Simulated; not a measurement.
input.yaml:

```yaml
crystal:
  lattice:
    - [4.5338231825, 0.0, 0.0]
    - [-2.2669115912, 3.9264060523, 0.0]
    - [0.0, 0.0, 7.3719323772]
  atoms:
    - { symbol: Yb, position: [0.0, 0.0, 0.0] }
    - { symbol: Mn, position: [0.3333333333, 0.6666666667, 0.6286350731] }
    - { symbol: Mn, position: [0.6666666667, 0.3333333333, 0.3713649269] }
    - { symbol: Sb, position: [0.3333333333, 0.6666666667, 0.2449433099] }
    - { symbol: Sb, position: [0.6666666667, 0.3333333333, 0.7550566901] }
basis:
  ecutwfc: 500
  ecutrho_ratio: 4
kpoints:
  mp_grid: { grid: [8, 8, 4] }
hamiltonian:
  xc: r2scan
scf:
  occupations: { method: gaussian, width: 0.05 }
output:
  forces: true
  stress: true
  eigenvalues: true
```

Launched as:
```sh
dft run input.yaml --threads 4 --pin off --max-ram 7168MiB --backend cpu --events-out ev --progress --plain --runs-dir out
```

The chain of runs began from a cell as deposited in COD, expanded in volume.

Task: What will the run give?

Result: Pressure -12.9 GPa, gap on the mesh zero (metallic), largest force component 2.007 eV/Å (r²SCAN, scalar-relativistic).

The output:

```
Pseudopotentials: kind: paw
Pseudopotential: Yb, paw, valence charge 24, recommended cutoff 500 eV (meta_gga), Yb.paw
Pseudopotential: Mn, paw, valence charge 15, recommended cutoff 500 eV (meta_gga), Mn.paw
Pseudopotential: Sb, paw, valence charge 15, recommended cutoff 500 eV (meta_gga), Sb.paw
Crystal: 5 atoms, lattice volume = 131.232 Å³
Basis set: ecut = 500 eV, 3357 PW (Γ), exchange–correlation on 144×144×216 points (64 copies of the dense FFT grid, shifted against one another)
Bands: 51, of which v1, the nominal top of the filled ones, is band 42 counted from 1 (41 counted from 0)
Symmetry: 12 space group operations
Space group: P-3m1 (ITA 164), of the structure as read, at distance tolerance 5.1e-5 Å
k-points: 35 of 256
Initial density: superposition of atomic densities (neutral atoms: chi_scale 0, normalization atom), corrected by the library's trained network
Initial wavefunctions: pseudopotential atomic-orbital guess
Functional: x = r2scan, c = r2scan; τ floored in thin density (d = 2e-4 eV/Å³)
```

```
SCF iter   1: F=—  HF=-34609.126478 eV  |F-HF|=—  |Δ(HF+E_count)|=         —  Δρ=3.07e-2  dr2=1.29e0  dr2_τ=4.32e-2  ethr=1.77e-3  ⟨swp⟩=7.3  Hψ=7109  notcnv=0
SCF iter   2: F=—  HF=-34636.618952 eV  |F-HF|=—  |Δ(HF+E_count)|=    2.75e1  Δρ=1.05e0  dr2=1.76e3  dr2_τ=2.28e0  ethr=1.53e-3  ⟨swp⟩=5.7  Hψ=4595  notcnv=0  defer=62  recentre
SCF iter   3: F=—  HF=-34609.210916 eV  |F-HF|=—  |Δ(HF+E_count)|=    2.74e1  Δρ=2.86e-2  dr2=1.08e0  dr2_τ=2.29e-2  ethr=1.53e-3  ⟨swp⟩=4.0  Hψ=5005  notcnv=0
SCF iter   4: F=—  HF=-34609.204753 eV  |F-HF|=—  |Δ(HF+E_count)|=   6.16e-3  Δρ=2.77e-2  dr2=1.01e0  dr2_τ=5.54e-3  ethr=1.28e-3  ⟨swp⟩=1.0  Hψ=2066  notcnv=0
SCF iter   5: F=—  HF=-34609.189947 eV  |F-HF|=—  |Δ(HF+E_count)|=   1.48e-2  Δρ=2.57e-2  dr2=8.57e-1  dr2_τ=5.91e-3  ethr=1.20e-3  ⟨swp⟩=1.0  Hψ=2065  notcnv=0  defer=1
SCF iter   6: F=—  HF=-34609.145905 eV  |F-HF|=—  |Δ(HF+E_count)|=   4.40e-2  Δρ=1.03e-2  dr2=6.39e-2  dr2_τ=3.53e-3  ethr=1.02e-3  ⟨swp⟩=2.6  Hψ=1915  notcnv=0  defer=5
SCF iter   7: F=—  HF=-34610.521098 eV  |F-HF|=—  |Δ(HF+E_count)|=    1.38e0  Δρ=4.16e-1  dr2=2.95e2  dr2_τ=5.44e-1  ethr=7.61e-5  ⟨swp⟩=3.4  Hψ=3916  notcnv=0  defer=111
SCF iter   8: F=—  HF=-34609.133232 eV  |F-HF|=—  |Δ(HF+E_count)|=    1.39e0  Δρ=9.89e-3  dr2=5.76e-2  dr2_τ=3.31e-2  ethr=7.61e-5  ⟨swp⟩=3.4  Hψ=3452  notcnv=0  defer=111
SCF iter   9: F=—  HF=-34610.662719 eV  |F-HF|=—  |Δ(HF+E_count)|=    1.53e0  Δρ=4.30e-1  dr2=3.16e2  dr2_τ=5.54e-1  ethr=6.86e-5  ⟨swp⟩=3.7  Hψ=3932  notcnv=0  defer=107  recentre
SCF iter  10: F=—  HF=-34609.869572 eV  |F-HF|=—  |Δ(HF+E_count)|=   7.93e-1  Δρ=3.12e-1  dr2=1.67e2  dr2_τ=3.17e-1  ethr=6.86e-5  ⟨swp⟩=2.9  Hψ=2404  notcnv=0  defer=89
...
SCF iter  27: F=-34609.176939 eV  HF=-34609.177025 eV  |F-HF|=8.67e-5  |Δ(HF+E_count)|=   3.61e-5  Δρ=2.13e-4  dr2=7.23e-5  dr2_τ=1.19e-7  ethr=9.26e-9  ⟨swp⟩=2.3  Hψ=3134  notcnv=0  defer=92
SCF iter  28: F=-34609.177002 eV  HF=-34609.177025 eV  |F-HF|=2.27e-5  |Δ(HF+E_count)|=   7.40e-7  Δρ=9.56e-5  dr2=1.48e-5  dr2_τ=2.86e-8  ethr=9.26e-9  ⟨swp⟩=2.0  Hψ=3088  notcnv=0  defer=95
SCF iter  29: F=-34609.177022 eV  HF=-34609.177024 eV  |F-HF|=1.69e-6  |Δ(HF+E_count)|=   8.39e-7  Δρ=2.82e-5  dr2=1.01e-6  dr2_τ=5.73e-9  ethr=9.26e-9  ⟨swp⟩=1.0  Hψ=1692  notcnv=0  defer=97
SCF iter  30: F=-34609.177024 eV  HF=-34609.177024 eV  |F-HF|=2.05e-8  |Δ(HF+E_count)|=   1.27e-7  Δρ=3.16e-6  dr2=8.30e-9  dr2_τ=2.58e-10  ethr=1.19e-10  ⟨swp⟩=10.9  Hψ=9039  notcnv=0
```

```
SCF 1 converged in 30 iterations: F = -34609.177024 eV  dr2 = 8.30e-9
SCF converged after 30 iterations
Free energy (F): -34609.177024 eV
E sigma→0 (E₀):  -34609.173429 eV
Entropy (-TS):   -0.007189 eV (-1.438 meV/atom)
Fermi energy:    9.996638 eV
--- Forces (eV/Å), atoms counted from 1 ---
  atom   1  Yb     0.00000000     0.00000000     0.00000000
  atom   2  Mn     0.00000000     0.00000000    -0.47636480
  atom   3  Mn     0.00000000     0.00000000     0.47636480
  atom   4  Sb     0.00000000     0.00000000     2.00709025
  atom   5  Sb     0.00000000     0.00000000    -2.00709025
--- Stress (GPa, compression-positive) ---
      -12.474479       0.000000       0.000000
        0.000000     -12.474479       0.000000
        0.000000       0.000000     -13.621456
  P = ⅓ Tr σ = -12.8568 GPa (-128.568 kbar)
--- Band table (eV; the first three rows and the last of 35) ---
  k-point 0: bands = ["-71.7930", "-71.7907", "-43.1149", "-39.3267", "-39.3267", "-39.3163", "-39.3163", "-39.2398", "-39.2291", "-19.2033", "-19.2030", "-19.2027", "-19.2027", "-19.2014", "-19.2014", "-19.1616", "-19.1616", "-19.1610", "-19.1610", "-14.8543", "-14.8462", "-14.8462", "-0.5119", "0.6489", "5.4635", "7.7772", "7.7772", "8.0653", "8.0653", "8.0920", "9.2632", "9.2632", "9.6587", "9.6629", "9.6629", "9.7116", "9.7129", "9.7129", "9.7335", "9.8703", "10.0175", "10.0175", "11.0897", "11.0897", "11.7297", "12.3482", "12.3482", "12.7807", "12.9227", "13.1425", "13.1425"]
  k-point 1: bands = ["-71.7930", "-71.7907", "-43.1149", "-39.3267", "-39.3267", "-39.3163", "-39.3163", "-39.2398", "-39.2291", "-19.2034", "-19.2032", "-19.2032", "-19.2029", "-19.2010", "-19.2010", "-19.1616", "-19.1616", "-19.1610", "-19.1610", "-14.8543", "-14.8462", "-14.8462", "-0.3791", "0.4303", "5.8429", "7.7560", "7.7560", "7.7735", "8.0692", "8.0692", "9.3293", "9.3293", "9.6440", "9.7003", "9.7003", "9.7116", "9.7237", "9.7237", "9.7509", "9.8826", "9.9581", "9.9581", "11.0856", "11.0856", "11.1290", "12.0871", "12.0871", "12.8930", "13.2688", "13.2688", "13.3061"]
  k-point 2: bands = ["-71.7930", "-71.7907", "-43.1149", "-39.3267", "-39.3267", "-39.3163", "-39.3163", "-39.2397", "-39.2291", "-19.2035", "-19.2035", "-19.2034", "-19.2028", "-19.2006", "-19.2006", "-19.1616", "-19.1616", "-19.1610", "-19.1610", "-14.8543", "-14.8462", "-14.8462", "-0.0672", "0.0387", "6.4661", "7.1834", "7.7357", "7.7357", "8.0737", "8.0737", "9.3880", "9.3880", "9.6405", "9.7116", "9.7327", "9.7327", "9.7861", "9.8161", "9.8161", "9.8356", "9.8356", "9.8926", "10.8162", "11.0762", "11.0762", "11.8866", "11.8866", "12.9131", "13.2914", "13.3143", "13.3143"]
  k-point 34: bands = ["-71.7920", "-71.7917", "-43.1143", "-39.3283", "-39.3233", "-39.3214", "-39.3151", "-39.2346", "-39.2331", "-19.2043", "-19.2041", "-19.2025", "-19.2009", "-19.2005", "-19.2003", "-19.1607", "-19.1605", "-19.1597", "-19.1595", "-14.8812", "-14.8690", "-14.8399", "0.7350", "0.8206", "5.8651", "6.0654", "6.8013", "7.3170", "7.9576", "8.0433", "9.1026", "9.3882", "9.4444", "9.4739", "9.6727", "9.6807", "9.6836", "9.7266", "9.7364", "9.7389", "9.7472", "9.8232", "10.1834", "10.2716", "10.4404", "10.8224", "10.9585", "13.1739", "13.7564", "13.9881", "14.6543"]
```

It ran for 15 s on 4 threads of Intel(R) Xeon(R) Platinum 8488C (Sapphire Rapids) (shared host), peak memory 0.97 GiB.

Without a U the 4f levels of Yb lie too near the Fermi level, so their share of the states there, and what hangs on it, is overstated. These numbers lack spin–orbit coupling. Spin polarisation wasn't allowed in this run, so with an open shell this may not be the ground state.
